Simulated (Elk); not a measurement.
Lu in Elk: convergence with rgkmax

The system is Lu.

```xyz
1
Lattice="-1.9541 1.9541 1.9541 1.9541 -1.9541 1.9541 1.9541 1.9541 -1.9541" Properties=species:S:1:pos:R:3 pbc="T T T"
Lu    0.0000    0.0000    0.0000
```

This isn't the form of Lu at room conditions, which is hcp.

```yaml
Program: Elk 11.2.3 (patched build)
Task: convergence study
Functional: PBE
Potentials_or_basis: APW+lo
rgkmax: 4
k_mesh: 10 × 10 × 10
Occupations: fermi-dirac, width 0.05 eV
Spin: no spin polarisation
```

These are the settings of the first run; the series varies rgkmax, with any setting tied to it.

Hardware: 4 threads of Arm Neoverse V2, on a shared host.

| rgkmax | energy less the tightest run, at zero smearing (meV/atom) | SCF cycles | CPU time (s) | peak memory (GiB) |
| --- | --- | --- | --- | --- |
| 4 | 5015.26 | 16 | 14 | 0.11 |
| 5 | 2365.52 | 17 | 15 | 0.09 |
| 6 | 863.05 | 17 | 15 | 0.1 |
| 7 | 291.29 | 18 | 16 | 0.09 |
| 8 | 84.28 | 16 | 16 | 0.09 |
| 9 | 21.43 | 16 | 17 | 0.1 |
| 10 | 4.42 | 17 | 20 | 0.1 |
| 11 | 0.00 | 17 | 23 | 0.11 |

Not settled before the last step: the energy (to 1 meV/atom). The tightest run that finished is the yardstick and may itself not be fully converged.

 The run has no spin-orbit coupling, so splittings on Lu are missing.
